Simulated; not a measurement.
The system is LuN.

```
Lu N
1.0
     0.00000    2.38300    2.38300
     2.38300    0.00000    2.38300
     2.38300    2.38300    0.00000
Lu N
1 1
Direct
  0.00000 0.00000 0.00000
  0.50000 0.50000 0.50000
```

Program: an electronic-structure code. Alike in all runs: task single point; level HSE06 form with a typed share of exact exchange; potentials or basis built-in PAW; no spin polarisation; cell as given; k mesh 5 × 5 × 5; cutoff (eV) 420; smearing fermi-dirac 0.05 eV; the mesh is coarse, so values aren't converged.

Order these runs on this cell by their band gap on the k mesh, lowest first.
A. screening (1/Å) 0.4; share of exact exchange 0.25
B. screening (1/Å) 0.1; share of exact exchange 0.25
C. screening (1/Å) 0.2; share of exact exchange 0.1
D. screening (1/Å) 0.2; share of exact exchange 0.5
E. screening (1/Å) 0.3; share of exact exchange 0.25

C (0.51 eV), A (0.81 eV), E (0.96 eV), B (1.45 eV), D (2.32 eV).

Caveats: all runs use coarse meshes; odd divisions of the mesh miss points on the zone boundary, where band edges often lie, so the gap on the mesh can be too wide; spin-orbit coupling is left out, which moves the levels of the heavy elements.

A k mesh can miss the band edges.

Time and hardware: 5 timed runs behind this (inputs of 2 atoms) took 8.6 to 12 s of wall time each (median 11 s), on 2 threads of Arm Neoverse V2 or Intel Xeon 6975P-C (Granite Rapids). The hosts were shared, so the times are rough. The program was a development build.
